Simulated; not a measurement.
Something may be wrong with this calculation of HfSiSe.

input.yaml

```yaml
crystal:
  lattice:
    - [3.63, 0.0, 0.0]
    - [0.0, 3.63, 0.0]
    - [0.0, 0.0, 8.32]
  atoms:
    - { symbol: Hf, position: [0.5, 0.0, 0.741] }
    - { symbol: Hf, position: [0.0, 0.5, 0.259] }
    - { symbol: Se, position: [0.5, 0.0, 0.385] }
    - { symbol: Se, position: [0.0, 0.5, 0.615] }
    - { symbol: Si, position: [0.5, 0.5, 0.0] }
    - { symbol: Si, position: [0.0, 0.0, 0.0] }
hamiltonian:
  xc: pbe
  pseudopotentials: { kind: paw }
kpoints:
  mp_grid: { grid: [7, 7, 4] }
scf:
  occupations: { method: fermi_dirac, width: 0.05 }
  max_iter: 75
output:
  forces: true
  stress: true
  eigenvalues: true
relax:
  f_tol: 0.01
  max_steps: 40
  cell: { stress_tol: 0.05 }
basis:
  ecutrho_ratio: 0
```

Potentials or basis: built-in PAW.

The run is started by

```bash
$ dft run input.yaml --threads 2 --pin off --max-ram 5632MiB --backend cpu --events-out ev --progress --plain --runs-dir out
```

Output:

```text
Error: invalid value for `basis.ecutrho_ratio`: must be in [1, 1024]; got 0
```

**Question.** What happened, and what is wrong with the input?

**Answer.** The input was rejected before any iteration. The input holds a flaw that was put in on purpose: a density cutoff under the waves' (basis.ecutrho_ratio = 0).

A sound run on the same cell differs in these lines of the main input:
```diff
@@ -20 +19,0 @@
-  max_iter: 75
@@ -29,2 +27,0 @@
-basis:
-  ecutrho_ratio: 0
```
